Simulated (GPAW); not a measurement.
CsPbCl3:

```
CELL_PARAMETERS angstrom
5.60500 0.00000 0.00000
0.00000 5.60500 0.00000
0.00000 0.00000 5.60500
ATOMIC_POSITIONS crystal
Pb 0.50000 0.50000 0.50000
Cs 0.00000 0.00000 0.00000
Cl 0.50000 0.00000 0.50000
Cl 0.00000 0.50000 0.50000
Cl 0.50000 0.50000 0.00000
```

```yaml
Program: GPAW 26.7.0
Task: relaxation of cell and atoms
Functional: RPBE
Dispersion: D4
Potentials_or_basis: the program's PAW data sets (release 1.2.1) made for this functional
Cutoff: 600 eV
Basis: pw
k_mesh: 5 × 5 × 5
Occupations: fermi-dirac, width 0.05 eV
Spin: no spin polarisation
```

At the start: pressure 1.6 GPa; volume 35.22 Å³/atom.

Question: How do energy, volume and symmetry change on relaxing?

Answer: Over 4 steps the energy falls by 12.2 meV/atom and the volume is 37.57 Å³/atom (+6.7 %); space group Pm-3m (No. 221, to 0.05 Å).

Step by step:
```tsv
step	energy change (eV)	largest force (eV/Å)	pressure (GPa)	volume (Å³)
1	0.0000	0.0000	1.65	176.09
2	-0.0057	0.0000	1.56	176.63
3	-0.0607	0.0000	0.10	187.10
4	-0.0612	0.0000	0.01	187.84
```

Final structure:
```xyz
5
Lattice="5.7271 0.0000 0.0000 0.0000 5.7271 0.0000 0.0000 0.0000 5.7271" Properties=species:S:1:pos:R:3 pbc="T T T"
Pb    2.8635    2.8635    2.8635
Cs    0.0000    0.0000    0.0000
Cl    2.8635    0.0000    2.8635
Cl    0.0000    2.8635    2.8635
Cl    2.8635    2.8635    0.0000
```

Caveat: the real-space grid changes only in steps as the cell moves.

Timing: the RPBE+D4 cell relaxation behind this (5 atoms in its input) took 2.4 min of wall time on one thread of Arm Neoverse V2. The host was shared with other jobs, which can slow a run.
